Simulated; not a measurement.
LiPd:

```
Pd Li
1.0
     2.97700    0.00000    0.00000
     0.00000    2.97700    0.00000
     0.00000    0.00000    2.97700
Pd Li
1 1
Direct
  0.50000 0.50000 0.50000
  0.00000 0.00000 0.00000
```

| Item | Value |
| --- | --- |
| Program | unnamed code |
| Task | relaxation of cell and atoms |
| Functional | LDA |
| Potentials or basis | built-in PAW |
| Cutoff | 420 eV (not typed: the program's choice for these potentials) |
| k mesh | 7 × 7 × 7 |
| Occupations | fermi-dirac, width 0.05 eV |
| Spin | spin-orbit coupling, no magnetisation |

At the start: volume 13.19 Å³/atom.

**Question.** Where does the relaxation end?

**Answer.** It ends after 5 steps and the volume is 12.17 Å³/atom (-7.8 %); space group Pm-3m (No. 221, to 0.05 Å).

The path:
| step | energy change (eV) | largest force (eV/Å) | volume (Å³) |
| --- | --- | --- | --- |
| 1 | 0.0000 | 0.0000 | 26.38 |
| 2 | -0.0454 | 0.0000 | 24.25 |
| 3 | -0.0455 | 0.0000 | 24.34 |
| 4 | -0.0455 | 0.0000 | 24.33 |
| 5 | -0.0452 | 0.0000 | 24.33 |

Final structure:
```cif
data_structure
_symmetry_space_group_name_H-M 'P 1'
_symmetry_Int_Tables_number 1
_cell_length_a 2.8977
_cell_length_b 2.8977
_cell_length_c 2.8977
_cell_angle_alpha 90.000
_cell_angle_beta 90.000
_cell_angle_gamma 90.000
_cell_volume 24.33
loop_
_atom_site_label
_atom_site_type_symbol
_atom_site_fract_x
_atom_site_fract_y
_atom_site_fract_z
_atom_site_occupancy
Pd1 Pd 0.50000 0.50000 0.50000 1
Li1 Li 0.00000 0.00000 0.00000 1
```

Caveat: the plane-wave basis is chosen anew once the cell has moved, so the energies of steps on either side of that aren't comparable; the PAW data sets come from PBE, with cores solved anew for the run's functional, which leaves a small shift of forces and pressure.

Run time: the LDA cell relaxation with spin-orbit coupling behind this (2 atoms in its input) took 6.5 s of wall time on 2 threads of Arm Neoverse V2, with a peak memory of 0.35 GiB. Launch command: `dft run input.yaml --threads 2 --pin off --max-ram 5632MiB --backend cpu --events-out ev --progress --plain --runs-dir out`. The host was shared, and the program was a development build.
